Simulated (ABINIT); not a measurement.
Crystal: LaBi.

```
CELL_PARAMETERS angstrom
0.00000 3.28250 3.28250
3.28250 0.00000 3.28250
3.28250 3.28250 0.00000
ATOMIC_POSITIONS crystal
Bi 0.50000 0.50000 0.50000
La 0.00000 0.00000 0.00000
```

Base run:

| Property | Result |
| --- | --- |
| Program | ABINIT 10.8.3 (patched build) |
| Functional | HCTH407 |
| Potentials or basis | JTH PAW PBE v2.0 |
| Cutoff | 680 eV |
| k mesh | 7 × 7 × 7 |
| Occupations | fermi-dirac, width 0.05 eV |
| Spin | no spin polarisation |

Its results: band gap on the k mesh none (metal or under the smearing width); pressure 3.8 GPa.

**Question.** After a change of settings the same cell gave: band gap on the k mesh none (metal or under the smearing width); pressure 5.0 GPa. Which change was it?
A. functional from HCTH407 to rPW86PBE
B. functional from HCTH407 to PBEsol
C. functional from HCTH407 to WC
D. functional from HCTH407 to PW91

**Answer.** A.

Caveats: the PAW data sets were made with another functional, which shifts forces and pressure a little; spin-orbit coupling is left out, which moves the levels of the heavy elements.

The runs don't all hold the same shells in valence.

Runs at the PBE level aren't shown here.

Cost: 8 timed runs behind this (inputs of 2 atoms) needed 3.2 to 6.6 min of wall time each (median 5.1 min), on one thread of Arm Neoverse V2. Among them: PBEsol band structure, 4.5 min; PW91 band structure, 5.1 min; HCTH407 band structure, 5.7 min; rPW86PBE band structure, 6.6 min. This isn't a like-for-like benchmark. The hosts were shared with other jobs, which can slow a run.
